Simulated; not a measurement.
# Ba3Nb2ZnO9: ¹³⁷Ba nuclear quadrupole resonance

Cell: a Materials Project structure (computed, not necessarily an observed phase), atoms as given.

```cif
data_Ba3Nb2ZnO9
_symmetry_space_group_name_H-M 'P-3m1'
_symmetry_Int_Tables_number 164
_cell_length_a 5.8714
_cell_length_b 5.8714
_cell_length_c 7.2118
_cell_angle_alpha 90.000
_cell_angle_beta 90.000
_cell_angle_gamma 120.000
loop_
_atom_site_label
_atom_site_type_symbol
_atom_site_symmetry_multiplicity
_atom_site_Wyckoff_symbol
_atom_site_fract_x
_atom_site_fract_y
_atom_site_fract_z
Ba1 Ba 2 d 0.6667 0.3333 0.3345
Ba3 Ba 1 a 0.0000 0.0000 0.0000
Nb Nb 2 d 0.3333 0.6667 0.1773
Zn Zn 1 b 0.0000 0.0000 0.5000
O7 O 6 i 0.8280 0.1720 0.6755
O13 O 3 e 0.5000 0.0000 0.0000
```

One atom of each set is listed.

The numbers come from a DFT calculation (PBE, plane waves and PAW, scalar-relativistic, 420 eV cutoff, Γ-centred 5×5×3 k-points, Fermi–Dirac smearing 0.02 eV).

¹³⁷Ba: I = 3/2, Q = 236.0 mb (year-2017 value). Static lattice, zero field.

**Question.** Predict the zero-field ¹³⁷Ba lines of each site.

**Answer.** For I = 3/2 there is one line, ν = (|C_Q|/2)(1 + η²/3)^½.

```json
{"site": "Ba1", "atoms": "2", "V_zz (10²¹ V/m²)": "0.45", "C_Q (MHz)": "2.59", "η": "0.00", "line frequencies (MHz)": "1.30"}
{"site": "Ba3", "atoms": "1", "V_zz (10²¹ V/m²)": "-0.43", "C_Q (MHz)": "-2.43", "η": "0.00", "line frequencies (MHz)": "1.21"}
```

**Question.** And for ¹³⁵Ba (I = 3/2, Q = 153.0 mb) on Ba1?

**Answer.** C_Q scales with Q to 1.68 MHz, with lines at 0.841 MHz.

An axis of threefold or higher order runs through Ba1 and Ba3, so V_zz lies along it and η is zero.

The largest force is 0.5 eV/Å, so the atoms aren't at the calculated equilibrium and relaxing them would move these values. Without spin–orbit coupling (the program notes it for Ba) the gradients can shift by some per cent, and by up to a factor of two, as the program warns.

The run took 30 s of wall time (30 s of CPU time) and 0.67 GiB at its peak, on 1 thread of Arm Neoverse V1 (aarch64; 8 cores open to the job, memory cap 2.5 GiB, no GPU), a shared host with a load of 0.9 a core.
